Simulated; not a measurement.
ZrO2 (P4_2/mnm), stationary points along a deformation path

Theory: DFT r2SCAN, scalar-relativistic, plane waves, PAW. The runs took a 500 eV cutoff, a Γ-centred 6×6×8 mesh and Gaussian smearing (0.05 eV). No spin polarisation. Energies are free energies at this smearing, counted from the undisturbed cell; pressure is positive in compression.

Reference structure (relaxed at this level; this rutile-type form isn't the usual structure):

```yaml
crystal:
  lattice:
    - [4.86765, 0.00000, 0.00000]
    - [0.00000, 4.86765, 0.00000]
    - [0.00000, 0.00000, 3.25703]
  atoms:
    - { symbol: Zr, position: [0.00000, 0.00000, 0.00000] }
    - { symbol: Zr, position: [0.50000, 0.50000, 0.50000] }
    - { symbol: O, position: [0.69424, 0.30576, 0.00000] }
    - { symbol: O, position: [0.19424, 0.19424, 0.50000] }
    - { symbol: O, position: [0.80576, 0.80576, 0.50000] }
    - { symbol: O, position: [0.30576, 0.69424, 0.00000] }
```

At fixed volume and fractional coordinates, lengths along (0.000, 0.000, 1.000) are scaled against those across it; ρ is that ratio over its starting value. V = 12.862 Å³/atom. Δσ is the stress along the axis less the mean stress across it (compression positive).

| ρ | ΔE (meV/atom) | Δσ (GPa) | space group |
| --- | --- | --- | --- |
| 0.800 | 409.3 | 71.59 | P4_2/mnm |
| 0.850 | 211.3 | 50.53 | P4_2/mnm |
| 0.920 | 53.3 | 24.47 | P4_2/mnm |
| 0.960 | 12.4 | 11.53 | P4_2/mnm |
| 1.000 | 0.0 | 0.01 | P4_2/mnm |
| 1.050 | 16.7 | -12.57 | P4_2/mnm |
| 1.100 | 61.7 | -23.44 | P4_2/mnm |
| 1.200 | 213.8 | -41.51 | P4_2/mnm |

Question: How does the stress give the slope of the energy, and where is the energy stationary?

Answer: Along the path d ln(length) is 2/3 d ln ρ on the axis and −1/3 d ln ρ across it, so dE/d ln ρ = −(2/3) V Δσ: the energy falls with ρ where Δσ is positive. Δσ vanishes or changes sign at ρ = 1.000 (P4_2/mnm), a minimum at 0.0 meV/atom. Pairs of stationary points between two samples would go unseen, and could change a minimum read from distant neighbours into a maximum.

Question: Integrate that slope from ρ = 1 to 1.200 by the trapezoid rule.

Answer: With V/N in Å³ and 1 eV/Å³ = 160.2 GPa the slopes at ρ = 1.000, 1.050, 1.100, 1.200 are -1, 673, 1254, 2222 meV/atom per unit of ln ρ. The steps add 16.4 + 44.8 + 151.2 = 212.4 meV/atom, against 213.8 from the energies; the trapezoid rule misses the curvature of the slope within each step.

Forces appear on the atoms along this scan, and letting them relax would lower the energy and soften the response.

Cost: 8 runs of about 3.3 core-minutes in all, on Intel Xeon Processor @ 2.50GHz (Skylake/Cascade Lake) (shared hosts).